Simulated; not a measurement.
# Strain response of InAs

Level of theory: DFT PBEsol, scalar-relativistic, plane waves, PAW. Settings: 420 eV cutoff, 12×12×8 k-mesh, Gaussian smearing of 0.10 eV, no spin polarisation.

Starting point, cell and atoms relaxed:

```yaml
crystal:
  lattice:
    - [4.29456, 0.00000, 0.00000]
    - [-2.14728, 3.71920, 0.00000]
    - [0.00000, 0.00000, 7.05771]
  atoms:
    - { symbol: In, position: [0.66667, 0.33333, 0.50055] }
    - { symbol: In, position: [0.33333, 0.66667, 0.00055] }
    - { symbol: As, position: [0.66667, 0.33333, 0.87495] }
    - { symbol: As, position: [0.33333, 0.66667, 0.37495] }
```

Deformation: biaxial strain in the a-b plane, with the length and tilt of c and the atoms relaxed, all within the symmetry that the strain leaves. Energies are extrapolated to zero smearing.

```csv
strain (%),ΔE (meV/atom),a (Å),b (Å),c (Å)
-4.5,45.2,4.101,4.101,7.250
-3.0,19.6,4.166,4.166,7.182
-1.5,4.8,4.230,4.230,7.118
+0.0,0.0,4.295,4.295,7.058
+1.5,4.5,4.359,4.359,6.999
+3.0,17.5,4.423,4.423,6.943
+4.5,38.1,4.488,4.488,6.887
```

Question: What stiffness (1/V) d²E/dε² at zero strain does a cubic fit over all points give?

Answer: A cubic fit gives (1/V) d²E/dε² = 234 GPa at zero strain (twice the biaxial modulus).

Question: How does the free axis c answer a small strain?

Answer: Between the innermost points its strain is -0.56 times the applied one.

This wurtzite form isn't the usual stable structure of the compound.

Wall-clock times with 4 atoms in the input, where recorded: PBEsol single point, 31 s; PBEsol cell relaxation (6 runs), 2.5 to 3.4 min each. They ran on one thread of Arm Neoverse V1. Launch command: `dft run input.yaml --threads 1 --pin off --max-ram 2560MiB --backend cpu --events-out ev --progress --plain --runs-dir out`. This isn't a like-for-like benchmark. The hosts were shared, and the program was a development build.
